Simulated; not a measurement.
## Sn on a Zr site in ZrO2, calculated

Computed with a plane-wave PAW code (scalar-relativistic, PAW set soft_2): PBEsol, no spin polarisation, 420 eV cutoff, k-mesh 2×2×2 shifted by half a step.

The relaxed host crystal (Kohn–Sham gap 3.59 eV):

```
CELL_PARAMETERS angstrom
5.12821 0.00000 -0.00738
0.00000 5.21126 0.00000
-0.87702 0.00000 5.22234
ATOMIC_POSITIONS crystal
Zr 0.72281 0.95676 0.79061
Zr 0.72281 0.54324 0.29061
Zr 0.27719 0.45676 0.70939
Zr 0.27719 0.04324 0.20939
O 0.07003 0.16343 0.84125
O 0.07003 0.33657 0.34125
O 0.55139 0.25773 0.02034
O 0.44861 0.75773 0.47966
O 0.55139 0.24227 0.52034
O 0.44861 0.74227 0.97966
O 0.92997 0.66343 0.65875
O 0.92997 0.83657 0.15875
```

Supercell of 24 atoms, rows of the matrix [[1,0,1],[-1,1,0],[-1,-1,0]] times the cell vectors; Sn on a Zr site at (0.723, 0.957, 0.791) in fractions of the cell above. Atoms are relaxed at the host's cell. The cell loses 1 of its 8 Zr, so this is a heavily doped crystal.

Distances from the Sn atom (Å), by shell of the perfect crystal:

```csv
shell,perfect crystal,"relaxed, charge 0"
2 O,2.05,2.05 (2.04 to 2.06)
3 O,2.16 (2.15 to 2.17),2.13 (2.11 to 2.14)
2 O,2.24 (2.23 to 2.25),2.27 (2.21 to 2.33)
```

| charge | gap of the cell on the mesh (eV) | carriers |
| --- | --- | --- |
| 0 | 3.52 | none in the bands |

On this mesh the host's own supercell has a gap of 3.87 eV.

Formation energy of the neutral defect: 5.88 eV, taking atoms from and to the elements' standard states (no corrections for gases), so it belongs to those chemical potentials alone.

Relaxed cell at charge 0:

```
ZrO2 Sn_Zr charge 0
1.0
     4.2512    0.0000    5.2150
    -5.1282    5.2113    0.0074
    -5.1282   -5.2113    0.0074
Sn Zr O
1 7 16
Direct
  0.7982 0.0176 0.0529
  0.7890 0.5108 0.5558
  0.2899 0.5559 0.0117
  0.2906 0.0542 0.5122
  0.7080 0.9434 0.4859
  0.7103 0.4484 0.9900
  0.2096 0.4876 0.4460
  0.2128 0.9871 0.9454
  0.8423 0.9661 0.8017
  0.8432 0.4702 0.3055
  0.3411 0.8034 0.4674
  0.3439 0.3050 0.9663
  0.0190 0.3627 0.1046
  0.0221 0.8664 0.6069
  0.4734 0.8911 0.1380
  0.4764 0.3910 0.6376
  0.5198 0.6041 0.3648
  0.5251 0.1042 0.8688
  0.9744 0.1350 0.3878
  0.9781 0.6360 0.8933
  0.6577 0.6994 0.0333
  0.6578 0.1957 0.5324
  0.1565 0.5308 0.6954
  0.1608 0.0339 0.1963
```

Caveats: semilocal functionals make gaps too small, which shifts levels too; small supercell, so energies and levels can be off by tenths of an eV; only one start was made, so other minima are possible.

Tin replaces zirconium as an isovalent Sn⁴⁺ ion, which fits the absence of carriers in the neutral cell. The oxygen shell adjusts only slightly because the two ions are similar in size. The middle distances shorten to 2.13 Å on average, while the outer pair spreads and its longer member reaches 2.33 Å, a weak contact. This suggests that the slightly smaller, more covalent Sn⁴⁺ favours a tighter oxygen shell than zirconium does.

On the same mesh the gap falls from 3.87 to 3.52 eV. The likely reason is that empty Sn 5s states, antibonding with O 2p, mix into or lie just below the Zr 4d conduction edge, though local distortion may contribute.

The formation energy of 5.88 eV mainly reflects the much stronger affinity of zirconium for oxygen, since the exchange consumes metallic tin and releases metallic zirconium. It is therefore no measure of solubility under oxidising conditions, where the relevant comparison is with SnO₂ and ZrO₂ and the cost should be far lower.

Run times: 4 of the runs behind this (inputs of 12 to 24 atoms) took 2.3 to 27 s of wall time each, on 8 threads of Arm Neoverse V1. For example: PBEsol single point (24 atoms), 2.3 s; PBEsol relaxation (24 atoms), 19 s; PBEsol cell relaxation (12 atoms), 27 s. Launch command: `dft run input.yaml --threads 8 --pin off --max-ram 16384MiB --backend cpu --events-out ev --progress --plain --runs-dir out`. This isn't a like-for-like benchmark. The machines were shared with other jobs. The program was a development build.
